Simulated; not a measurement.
# CrClO (Pmmn): notebook

One crystal, CrClO, is run at these levels: PBEsol+U; tasks: band structure.

Program: an electronic-structure code. These are calculated values, not measurements. Logs are shortened: lines on timing, memory, paths and dates and some standing lists are left out, and cuts for length are marked.

### Step 1. Starting point

It takes space group Pmmn (No. 59, orthorhombic). Conventional cell: a = 3.190 Å, b = 3.867 Å, c = 7.952 Å, α = 90.00°, β = 90.00°, γ = 90.00°. Cr (site symmetry mm2) has 4 O at 1.98 to 2.03 Å as nearest neighbours. Cl (site symmetry mm2) is surrounded by 2 Cr at 2.32 Å. O (site symmetry mm2) is surrounded by 4 Cr at 1.98 to 2.03 Å.

The cell is a database's computed one.

### Step 2. Band structure, PBEsol+U, collinear spin, ferromagnetic start

File input.yaml:

```yaml
crystal:
  lattice:
    - [3.19007562, 0.0, 0.0]
    - [0.0, 3.86656054, 0.0]
    - [0.0, 0.0, 7.95246044]
  atoms:
    - { symbol: Cr, position: [0.5, 0.5, 0.89395968], spin: 3.0 }
    - { symbol: Cr, position: [0.0, 0.0, 0.10604032], spin: 3.0 }
    - { symbol: Cl, position: [0.5, 0.0, 0.31857806] }
    - { symbol: Cl, position: [0.0, 0.5, 0.68142194] }
    - { symbol: O, position: [0.0, 0.5, 0.0521821] }
    - { symbol: O, position: [0.5, 0.0, 0.9478179] }
hamiltonian:
  xc: pbesol
  pseudopotentials: { kind: paw }
  hubbard: { sites: [{ species: Cr, l: d, u_eff: 2.0 }] }
magnetization:
  spin_polarized: true
kpoints:
  mp_grid: { grid: [8, 7, 4] }
  band_path:
    path:
      - [[0.0, 0.0, 0.0], [0.5, 0.0, 0.0], [0.5, 0.5, 0.0], [0.0, 0.5, 0.0], [0.0, 0.0, 0.0], [0.0, 0.0, 0.5], [0.5, 0.0, 0.5], [0.5, 0.5, 0.5], [0.0, 0.5, 0.5], [0.0, 0.0, 0.5]]
      - [[0.0, 0.5, 0.0], [0.0, 0.5, 0.5]]
      - [[0.5, 0.0, 0.5], [0.5, 0.0, 0.0]]
      - [[0.5, 0.5, 0.0], [0.5, 0.5, 0.5]]
    npoints: 14
scf:
  occupations: { method: fermi_dirac, width: 0.05 }
  n_extra_bands: 15
output:
  forces: true
  stress: true
  eigenvalues: true
  fatbands: false
  write_density: true
  write_potential: true
  elf: true
  volumetric_format: npy
```

Potentials or basis: built-in PAW.

Run with:

```bash
$ dft run input.yaml --threads 2 --pin off --max-ram 5632MiB --backend cpu --events-out ev --progress --plain --runs-dir out
```

Log:

```text
Warning: RAYON_NUM_THREADS=2 ignored (pool sized by the plan → 2); use --threads N
Cr: projections on atomic orbitals take those of the free atom [Ne] 3s2 3p6 3d5 4s1, of charge +0.00 (hamiltonian.pseudopotentials.projection_atoms); the dataset's partial waves leave at most 7.0e-7 of an orbital's norm unspanned inside its sphere
Cl: projections on atomic orbitals take those of the free atom [Ne] 3s2 3p5, of charge +0.00 (hamiltonian.pseudopotentials.projection_atoms); the dataset's partial waves leave at most 2.1e-7 of an orbital's norm unspanned inside its sphere
O: projections on atomic orbitals take those of the free atom [He] 2s2 2p4, of charge +0.00 (hamiltonian.pseudopotentials.projection_atoms); the dataset's partial waves leave at most 1.9e-8 of an orbital's norm unspanned inside its sphere
scf.n_extra_bands = 15 over 27 filled bands (N_el = 54.0): the run solves 42 bands
Engine: dft, x86_64-unknown-linux-gnu
Pseudopotentials: kind: paw
Pseudopotential: Cr, paw, valence charge 14, recommended cutoff 420 eV (normal), Cr.paw
Pseudopotential: Cl, paw, valence charge 7, recommended cutoff 420 eV (normal), Cl.paw
Pseudopotential: O, paw, valence charge 6, recommended cutoff 420 eV (normal), O.paw
Functional definition: PBEsol
  exchange = pbesol_x
  correlation = pbesol_c
Crystal: 6 atoms, lattice volume = 98.091 Å³
Basis set: ecut = 420 eV, 1949 PW (Γ), exchange–correlation on 48×54×108 points (8 copies of the dense FFT grid, shifted against one another)
Bands: 42, of which v1, the nominal top of the filled ones, is band 27 counted from 1 (26 counted from 0)
Symmetry: 8 space group operations
Space group: Pmmn (ITA 59), of the structure as read, at distance tolerance 4.6e-5 Å
Magnetic group: BNS 59.405 (UNI 503), of the structure as read, at distance tolerance 4.6e-5 Å
k-points: 60 of 224
Non-local potential: Cr, projectors of the file, l = 0: 3, l = 1: 2, l = 2: 3, l = 3: 1
Non-local potential: Cl, projectors of the file, l = 0: 2, l = 1: 2, l = 2: 2
Non-local potential: O, projectors of the file, l = 0: 2, l = 1: 2, l = 2: 1
PAW form: soft (Blöchl's): semilocal exchange-correlation on the pseudo side does not see the compensation charge
PAW frozen core: Cr, regenerated for the run's functional, and the local potential with it (the file was generated under x = pbe(κ = 0.804, μ = 0.2195149727645171), c = pbe(β = 0.06672455060314922))
PAW frozen core: Cl, regenerated for the run's functional, and the local potential with it (the file was generated under x = pbe(κ = 0.804, μ = 0.2195149727645171), c = pbe(β = 0.06672455060314922))
PAW frozen core: O, regenerated for the run's functional, and the local potential with it (the file was generated under x = pbe(κ = 0.804, μ = 0.2195149727645171), c = pbe(β = 0.06672455060314922))
PAW one-centre angular grid: Cr, 590 points (default); XC on 64 Gauss nodes
PAW one-centre angular grid: Cl, 110 points (default); XC on 64 Gauss nodes
PAW one-centre angular grid: O, 110 points (default); XC on 64 Gauss nodes
Initial density: superposition of atomic densities (chi_scale 0.1, normalization cell, long waves kept (reshape's long-wave potential 0.72 eV rms))
Starting moments: Σ|m| = 6 μB on 2 of 6 sites
Initial wavefunctions: pseudopotential atomic-orbital guess
Functional: x = pbesol(κ = 0.804, μ = 0.12345679012345678), c = pbesol(β = 0.046)
SCF iter   1: F=—  HF=-9945.625183 eV  |F-HF|=—  |Δ(HF+E_count)|=         —  Δρ=7.25e-2 (↑7.25e-2 ↓4.72e-2)  dr2=4.51e1  dr2_m=4.47e-1  M=6.000 μB ∫|m|=7.350 μB  β_m=1.00  ethr=3.10e-3  ⟨swp⟩=6.3  Hψ=21718  notcnv=0  defer=31
preconditioner: auto → Kerker (q_TF=auto, 2.470 Å⁻¹)  [metal: Δε(μ)=0.019 eV  Ē_g=12.770 eV  σ=0.050 eV  W_gap=0.09  n_scr=22 (ndim 8)  ℏωp=23.1 eV  f_vac=0.118  D(μ)=1.03/eV (n_scr^D=2)]
spin=Collinear: Kerker preconditioning applied to the charge; magnetization (m = ρ↑ − ρ↓) channel mixes plain (no charge-response kernel on spin).
SCF iter   2: F=—  HF=-9943.740483 eV  |F-HF|=—  |Δ(HF+E_count)|=    1.88e0  Δρ=3.14e-2 (↑3.14e-2 ↓2.06e-2)  dr2=6.51e0  dr2_m=1.68e-1  M=6.000 μB ∫|m|=6.834 μB  β_m=0.30  ethr=3.10e-3  ⟨swp⟩=3.0  Hψ=10472  notcnv=0  defer=662
SCF iter   3: F=—  HF=-9943.745950 eV  |F-HF|=—  |Δ(HF+E_count)|=   5.47e-3  Δρ=2.14e-2 (↑2.14e-2 ↓1.40e-2)  dr2=3.75e0  dr2_m=9.29e-2  M=6.000 μB ∫|m|=6.770 μB  β_m=0.30  ethr=3.10e-3  ⟨swp⟩=2.1  Hψ=7129  notcnv=0  defer=677
SCF iter   4: F=—  HF=-9943.543599 eV  |F-HF|=—  |Δ(HF+E_count)|=   2.02e-1  Δρ=1.27e-2 (↑1.27e-2 ↓9.70e-3)  dr2=1.13e0  dr2_m=4.78e-2  M=6.000 μB ∫|m|=6.712 μB  β_m=0.30  ethr=3.10e-3  ⟨swp⟩=2.2  Hψ=6901  notcnv=0  defer=684
SCF iter   5: F=—  HF=-9943.438496 eV  |F-HF|=—  |Δ(HF+E_count)|=   1.05e-1  Δρ=1.08e-2 (↑1.08e-2 ↓9.49e-3)  dr2=3.08e-1  dr2_m=4.26e-2  M=6.000 μB ∫|m|=6.602 μB  β_m=0.30  ethr=2.09e-3  ⟨swp⟩=2.2  Hψ=7068  notcnv=0  defer=704
SCF iter   6: F=—  HF=-9943.484230 eV  |F-HF|=—  |Δ(HF+E_count)|=   4.57e-2  Δρ=7.90e-3 (↑6.92e-3 ↓7.90e-3)  dr2=1.35e-1  dr2_m=2.21e-2  M=6.000 μB ∫|m|=6.577 μB  β_m=0.30  ethr=5.70e-4  ⟨swp⟩=2.1  Hψ=5830  notcnv=0  defer=713
SCF iter   7: F=—  HF=-9943.546084 eV  |F-HF|=—  |Δ(HF+E_count)|=   6.19e-2  Δρ=5.89e-3 (↑3.63e-3 ↓5.89e-3)  dr2=6.23e-2  dr2_m=1.30e-2  M=6.000 μB ∫|m|=6.551 μB  β_m=0.30  ethr=2.50e-4  ⟨swp⟩=2.0  Hψ=7691  notcnv=0  defer=721
SCF iter   8: F=—  HF=-9943.576256 eV  |F-HF|=—  |Δ(HF+E_count)|=   3.02e-2  Δρ=3.88e-3 (↑3.77e-3 ↓3.88e-3)  dr2=1.06e-2  dr2_m=1.06e-2  M=6.000 μB ∫|m|=6.508 μB  β_m=0.30  ethr=1.15e-4  ⟨swp⟩=2.0  Hψ=5570  notcnv=0  defer=738
Mixer restart at iter 8: flushing history
spin-set hold released at iteration 8 (site moments contracting): the magnetisation degrees of freedom join the quasi-Newton model from the next iteration; the mixer history was flushed
SCF iter   9: F=—  HF=-9943.594746 eV  |F-HF|=—  |Δ(HF+E_count)|=   1.85e-2  Δρ=3.03e-3 (↑3.03e-3 ↓2.94e-3)  dr2=6.27e-3  dr2_m=6.70e-3  M=6.000 μB ∫|m|=6.486 μB  β_m=0.65  ethr=1.96e-5  ⟨swp⟩=2.0  Hψ=5405  notcnv=0  defer=738
SCF iter  10: F=—  HF=-9943.623134 eV  |F-HF|=—  |Δ(HF+E_count)|=   2.84e-2  Δρ=1.07e-3 (↑1.07e-3 ↓6.17e-4)  dr2=1.33e-3  dr2_m=5.22e-4  M=6.000 μB ∫|m|=6.405 μB  β_m=0.82  ethr=1.16e-5  ⟨swp⟩=2.2  Hψ=8221  notcnv=0  defer=749
SCF iter  11: F=—  HF=-9943.624493 eV  |F-HF|=—  |Δ(HF+E_count)|=   1.36e-3  Δρ=5.42e-4 (↑5.33e-4 ↓5.42e-4)  dr2=1.26e-3  dr2_m=2.94e-5  M=6.000 μB ∫|m|=6.385 μB  β_m=0.74  ethr=2.46e-6  ⟨swp⟩=2.2  Hψ=7199  notcnv=0  defer=756
SCF iter  12: F=—  HF=-9943.624465 eV  |F-HF|=—  |Δ(HF+E_count)|=   2.76e-5  Δρ=2.55e-4 (↑2.55e-4 ↓1.25e-4)  dr2=3.62e-4  dr2_m=1.11e-5  M=6.000 μB ∫|m|=6.382 μB  β_m=0.87  ethr=2.33e-6  ⟨swp⟩=2.3  Hψ=6613  notcnv=0  defer=756
SCF iter  13: F=—  HF=-9943.624566 eV  |F-HF|=—  |Δ(HF+E_count)|=   1.01e-4  Δρ=1.63e-4 (↑1.63e-4 ↓1.50e-4)  dr2=2.21e-4  dr2_m=1.02e-6  M=6.000 μB ∫|m|=6.380 μB  β_m=0.93  ethr=6.70e-7  ⟨swp⟩=2.2  Hψ=5987  notcnv=0  defer=756
SCF iter  14: F=—  HF=-9943.624576 eV  |F-HF|=—  |Δ(HF+E_count)|=   9.49e-6  Δρ=6.91e-5 (↑6.91e-5 ↓6.88e-5)  dr2=6.69e-5  dr2_m=8.05e-7  M=6.000 μB ∫|m|=6.379 μB  β_m=0.88  ethr=4.10e-7  ⟨swp⟩=2.1  Hψ=5809  notcnv=0  defer=756
SCF iter  15: F=—  HF=-9943.624571 eV  |F-HF|=—  |Δ(HF+E_count)|=   5.05e-6  Δρ=5.46e-5 (↑5.46e-5 ↓3.69e-5)  dr2=1.19e-5  dr2_m=1.85e-7  M=6.000 μB ∫|m|=6.379 μB  β_m=0.92  ethr=1.24e-7  ⟨swp⟩=2.5  Hψ=6318  notcnv=0  defer=756
SCF iter  16: F=—  HF=-9943.624568 eV  |F-HF|=—  |Δ(HF+E_count)|=   2.51e-6  Δρ=1.67e-5 (↑1.67e-5 ↓1.28e-5)  dr2=1.72e-6  dr2_m=9.39e-9  M=6.000 μB ∫|m|=6.380 μB  β_m=0.96  ethr=2.20e-8  ⟨swp⟩=2.5  Hψ=6788  notcnv=0  defer=756
SCF iter  17: F=—  HF=-9943.624568 eV  |F-HF|=—  |Δ(HF+E_count)|=   7.90e-8  Δρ=4.18e-6 (↑3.44e-6 ↓4.18e-6)  dr2=1.21e-7  dr2_m=2.38e-9  M=6.000 μB ∫|m|=6.380 μB  β_m=0.98  ethr=3.19e-9  ⟨swp⟩=1.6  Hψ=4800  notcnv=0  defer=756
SCF iter  18: F=-9943.624568 eV  HF=-9943.624568 eV  |F-HF|=2.22e-9  |Δ(HF+E_count)|=   2.81e-8  Δρ=2.39e-6 (↑2.39e-6 ↓1.36e-6)  dr2=1.53e-8  dr2_m=6.71e-10  M=6.000 μB ∫|m|=6.380 μB  ethr=1.85e-10  ⟨swp⟩=15.8  Hψ=33392  notcnv=0
SCF 1 converged in 18 iterations: F = -9943.624568 eV  dr2 = 1.53e-8
NSCF: frozen V_eff on 172 k-points
SCF converged after 18 iterations
Magnetization: 6.0000 μB (30.0000 up, 24.0000 down)
Absolute magnetization: 6.3784 μB (∫|ρ↑−ρ↓|, with the PAW one-centre terms)
Spin contamination: 0.0739 ħ² per cell (⟨S²⟩ above its minimum at these occupations)
Per-site moments (μB) at R_I (Å): [(2.453534815289585, 0.8168143815388584), (2.453534815289586, 0.8168143815388585), (-0.015643758914104643, 0.9586445678129457), (-0.015643758914104702, 0.9586445678129462), (-0.03538016617900893, 0.8168143815388585), (-0.035380166179009034, 0.8168143815388584)]
Free energy (F): -9943.624568 eV
Harris-Foulkes:  -9943.624568 eV  (|F-HF|=2.22e-9)
Internal energy: -9943.624568 eV  (E = F + TS)
E sigma→0 (E₀):  -9943.624568 eV
Entropy (-TS):   -0.000000 eV (-0.000 meV/atom)
Fermi energy:    6.881432 eV
--- Per-component energies (eV) ---
  E_band       = -694.268786
  E_kinetic    = 1349.586579
  E_local      = -8280.317779  (includes V_loc(G=0)·N_el)
  E_nonlocal   = 319.137204
  E_hartree    = 3622.054091
  E_xc         = -631.076234
  E_vxc        = -779.798181  (∫ρ·V_xc dr)
  E_hubbard    = 2.257880  (on-site DFT+U / exact-exchange correction)
  E_vhub       = -4.362968  (the Hubbard potential's part of the band-sum identity)
  E_paw        = -3923.874729  (= ΣΔE_a)
  E_vpaw       = -542.626811  (= ΣTr[D̂ρ^β])
  E_aug_tail   = 0.005815  (compensation charges beyond the density's cutoff)
  E_ewald      = -2401.944835
  E_core_change = 0.547439  (= ΣΔE_core)
  E_smearing   = -0.000000  (= −TS)
  E_closure    = -0.000000  (closes the sum)
  Σ components = -9943.624568   (vs F -9943.624568, Δ=0.00e0)
--- Forces (eV/Å), atoms counted from 1 ---
  atom   1  Cr    -0.00000000     0.00000000     0.03030131
  atom   2  Cr     0.00000000    -0.00000000    -0.03030131
  atom   3  Cl     0.00000000    -0.00000000    -0.12174035
  atom   4  Cl    -0.00000000     0.00000000     0.12174035
  atom   5  O      0.00000000    -0.00000000    -0.10099519
  atom   6  O     -0.00000000     0.00000000     0.10099519
  max |Σ_I F_I| component: 2.78e-17 eV/Å
--- Stress (GPa, compression-positive) ---
       -1.335698       0.000000       0.000000
        0.000000      -1.000932       0.000000
        0.000000       0.000000      -1.000853
  P = ⅓ Tr σ = -1.1125 GPa (-11.125 kbar)
--- Band table (eV; the first three rows and the last of 120) ---
  k-point 0 ↑: bands = ["-66.4723", "-66.4558", "-37.9516", "-37.9380", "-37.9331", "-37.8923", "-37.8827", "-37.8827", "-13.0120", "-11.6559", "-8.7953", "-8.7314", "-0.3286", "-0.0199", "0.8405", "1.0091", "2.3554", "2.7383", "3.1182", "3.3185", "3.6552", "3.7183", "3.8638", "3.8701", "4.4350", "4.5525", "4.6429", "5.1099", "5.8377", "6.1934", "7.7245", "8.2035", "8.5441", "8.5473", "11.3701", "13.1956", "14.6553", "15.0791", "15.8024", "16.9340", "17.1223", "17.3506"]
  k-point 1 ↑: bands = ["-66.4723", "-66.4557", "-37.9516", "-37.9380", "-37.9331", "-37.8923", "-37.8827", "-37.8827", "-13.0116", "-11.6559", "-8.8583", "-8.6653", "-0.3286", "-0.0982", "0.9308", "1.0098", "2.3483", "2.8698", "3.0588", "3.4061", "3.6406", "3.6818", "3.7183", "3.9003", "4.4441", "4.5525", "4.6075", "5.1050", "5.7585", "6.2612", "7.6801", "8.2370", "8.4961", "8.6039", "11.7035", "13.1044", "14.3393", "15.0092", "15.7248", "16.6451", "16.8425", "17.6032"]
  k-point 2 ↑: bands = ["-66.4723", "-66.4557", "-37.9516", "-37.9380", "-37.9331", "-37.8923", "-37.8827", "-37.8827", "-13.0112", "-11.6560", "-8.8928", "-8.6276", "-0.3287", "-0.1643", "1.0071", "1.0103", "2.3414", "3.0194", "3.1494", "3.3508", "3.4855", "3.6147", "3.7183", "3.9404", "4.4495", "4.5524", "4.5683", "5.1006", "5.6953", "6.3126", "7.6445", "8.2628", "8.4778", "8.6307", "12.3700", "12.6192", "14.1221", "14.9630", "15.6304", "16.4803", "16.5789", "18.0159"]
  k-point 59 ↓: bands = ["-63.4290", "-63.4290", "-35.0685", "-35.0685", "-34.9308", "-34.9308", "-34.8892", "-34.8892", "-11.8430", "-11.8430", "-8.1448", "-8.1448", "-0.1218", "-0.1218", "1.7244", "1.7244", "2.0462", "2.0462", "2.5670", "2.5670", "3.1007", "3.1007", "3.9966", "3.9966", "9.1183", "9.1183", "9.5025", "9.5025", "9.8445", "9.8445", "10.1758", "10.1758", "10.8637", "10.8637", "14.0853", "14.0853", "14.9937", "14.9937", "16.4865", "16.4865", "17.5828", "17.5828"]
Occupation matrices written to <dir>
```

Wall time 64 s (2 threads of Intel Xeon Platinum 8259CL at 2.50GHz (Skylake/Cascade Lake), shared host); peak memory 1.1 GiB.

Results:

- Free energy: -9943.6246 eV
- Pressure: -1.1 GPa
- Largest force: 0.122 eV/Å
- Band gap on the k mesh: 1.21 eV, indirect (least direct gap 1.33 eV)
- Band gap along the path: 1.18 eV, indirect (least direct gap 1.33 eV)
- Net moment: 6.00 μB per cell
- Absolute moment: 6.38 μB per cell
- Site moments: Cr +2.45; Cl -0.02; O -0.04 μB

Forces in eV/Å, atoms in the order of the input:
```
Cr   0.000  0.000  0.030
Cr   0.000  0.000 -0.030
Cl   0.000  0.000 -0.122
Cl   0.000  0.000  0.122
O    0.000  0.000 -0.101
O    0.000  0.000  0.101
```

Stress tensor (GPa, compression positive):
```
-1.34  0.00  0.00
 0.00 -1.00  0.00
 0.00  0.00 -1.00
```

Levels at the corners of the path, in eV from the valence-band top:
Spin up:
| point | band 26 | band 27 | band 28 | band 29 | band 30 | band 31 | band 32 | band 33 | band 34 | band 35 |
| --- | --- | --- | --- | --- | --- | --- | --- | --- | --- | --- |
| Γ | -1.76 | -1.67 | -1.20 | -0.47 | -0.12 | 1.41 | 1.89 | 2.23 | 2.23 | 5.06 |
| X | -1.45 | -1.26 | -1.26 | -0.75 | -0.75 | 1.42 | 1.42 | 2.06 | 2.06 | 7.70 |
| S | -1.50 | -1.40 | -1.40 | -0.67 | -0.67 | 2.09 | 2.09 | 2.98 | 2.98 | 6.84 |
| Y | -1.71 | -0.94 | -0.94 | -0.52 | -0.52 | 2.39 | 2.39 | 2.61 | 2.61 | 7.48 |
| Γ | -1.76 | -1.67 | -1.20 | -0.47 | -0.12 | 1.41 | 1.89 | 2.23 | 2.23 | 5.06 |
| Z | -1.76 | -1.74 | -1.21 | -0.62 | 0.00 | 1.33 | 1.95 | 2.17 | 2.32 | 6.06 |
| U | -1.48 | -1.28 | -1.28 | -0.74 | -0.74 | 1.36 | 1.36 | 2.18 | 2.18 | 7.54 |
| R | -1.49 | -1.41 | -1.41 | -0.71 | -0.71 | 2.06 | 2.06 | 2.96 | 2.96 | 7.31 |
| T | -1.68 | -0.94 | -0.94 | -0.58 | -0.58 | 2.39 | 2.39 | 2.51 | 2.51 | 7.74 |
| Z | -1.76 | -1.74 | -1.21 | -0.62 | 0.00 | 1.33 | 1.95 | 2.17 | 2.32 | 6.06 |
| Y | -1.71 | -0.94 | -0.94 | -0.52 | -0.52 | 2.39 | 2.39 | 2.61 | 2.61 | 7.48 |
| T | -1.68 | -0.94 | -0.94 | -0.58 | -0.58 | 2.39 | 2.39 | 2.51 | 2.51 | 7.74 |
| U | -1.48 | -1.28 | -1.28 | -0.74 | -0.74 | 1.36 | 1.36 | 2.18 | 2.18 | 7.54 |
| X | -1.45 | -1.26 | -1.26 | -0.75 | -0.75 | 1.42 | 1.42 | 2.06 | 2.06 | 7.70 |
| S | -1.50 | -1.40 | -1.40 | -0.67 | -0.67 | 2.09 | 2.09 | 2.98 | 2.98 | 6.84 |
| R | -1.49 | -1.41 | -1.41 | -0.71 | -0.71 | 2.06 | 2.06 | 2.96 | 2.96 | 7.31 |
Spin down:
```
point  band 20  band 21  band 22  band 23  band 24  band 25  band 26  band 27  band 28  band 29
    Γ    -2.42    -2.23    -2.14    -2.11    -1.66     2.31     2.34     2.58     3.39     3.40
    X    -3.29    -2.98    -2.98    -1.80    -1.80     2.66     2.66     3.06     3.06     3.30
    S    -3.99    -3.18    -3.18    -2.41    -2.41     2.88     2.88     3.19     3.19     3.59
    Y    -3.10    -2.56    -2.56    -2.02    -2.02     2.35     2.35     3.17     3.17     3.49
    Γ    -2.42    -2.23    -2.14    -2.11    -1.66     2.31     2.34     2.58     3.39     3.40
    Z    -2.67    -2.31    -2.18    -2.13    -1.75     2.31     2.37     2.59     3.37     3.39
    U    -3.30    -3.02    -3.02    -1.81    -1.81     2.68     2.68     3.08     3.08     3.28
    R    -3.99    -3.22    -3.22    -2.34    -2.34     2.84     2.84     3.20     3.20     3.56
    T    -3.75    -2.02    -2.02    -2.01    -2.01     2.34     2.34     3.16     3.16     3.43
    Z    -2.67    -2.31    -2.18    -2.13    -1.75     2.31     2.37     2.59     3.37     3.39
    Y    -3.10    -2.56    -2.56    -2.02    -2.02     2.35     2.35     3.17     3.17     3.49
    T    -3.75    -2.02    -2.02    -2.01    -2.01     2.34     2.34     3.16     3.16     3.43
    U    -3.30    -3.02    -3.02    -1.81    -1.81     2.68     2.68     3.08     3.08     3.28
    X    -3.29    -2.98    -2.98    -1.80    -1.80     2.66     2.66     3.06     3.06     3.30
    S    -3.99    -3.18    -3.18    -2.41    -2.41     2.88     2.88     3.19     3.19     3.59
    R    -3.99    -3.22    -3.22    -2.34    -2.34     2.84     2.84     3.20     3.20     3.56
```

Eigenvalues of the final occupation matrices:
| site | spin | trace | eigenvalues |
| --- | --- | --- | --- |
| site 1 | 1 | 3.69 | 0.36 0.39 0.98 0.99 0.99 |
| site 1 | 2 | 0.75 | 0.09 0.09 0.09 0.23 0.25 |
| site 2 | 1 | 3.69 | 0.36 0.39 0.98 0.99 0.99 |
| site 2 | 2 | 0.75 | 0.09 0.09 0.09 0.23 0.25 |

Caveat: the magnetic or orbital state may not be the lowest; the pressure holds a Pulay correction of +0.3 GPa for the finite cutoff; this functional lacks dispersion, which binds the layers, so the pressure and a relaxed spacing across them are unreliable; only a ferromagnetic start was run, and an antiferromagnetic order may lie lower in energy; the PAW data sets come from PBE, with cores solved anew for the run's functional, which leaves a small shift of forces and pressure.

[end of part 1 of 2]
